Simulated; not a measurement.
**Si2Ni at several levels of theory**

One geometry, relaxed with PBE, and single points on it; plane waves with PAW potentials, scalar-relativistic unless the row names spin-orbit coupling. Collinear spin, which adds to the cost, in r2SCAN (no moment survived); no spin polarisation in PBE, LDA. Meshes are on the primitive cell of 3 atoms. Gaps are the least over mesh and band path; pressure is positive in compression. Smearing is Gaussian, 0.10 eV.

```cif
data_structure
_symmetry_space_group_name_H-M 'Fm-3m'
_symmetry_Int_Tables_number 225
_cell_length_a 5.4469
_cell_length_b 5.4469
_cell_length_c 5.4469
_cell_angle_alpha 90.000
_cell_angle_beta 90.000
_cell_angle_gamma 90.000
_cell_volume 161.60
loop_
_atom_site_label
_atom_site_type_symbol
_atom_site_symmetry_multiplicity
_atom_site_Wyckoff_symbol
_atom_site_fract_x
_atom_site_fract_y
_atom_site_fract_z
_atom_site_occupancy
Si1 Si 8 c 0.25000 0.75000 0.75000 1
Ni1 Ni 4 a 0.00000 0.00000 0.00000 1
```

```csv
level,cutoff (eV),k mesh,gap (eV),pressure (GPa),rough cost with bands (core-min)
PBE,420,14×14×14,0,0.0,0.4
```

Problem. What do r2SCAN, LDA give on the same cell?

Solution.
| level | cutoff (eV) | k mesh | gap (eV) | pressure (GPa) | rough cost with bands (core-min) |
| --- | --- | --- | --- | --- | --- |
| r2SCAN | 500 | 14×14×14 | 0 | -5.0 | 0.9 |
| LDA | 420 | 14×14×14 | 0 | -7.8 | 0.4 |

Hardware for the timed runs behind this: one thread of Intel Xeon 6975P-C (Granite Rapids). The hosts were shared, and the program was a development build.
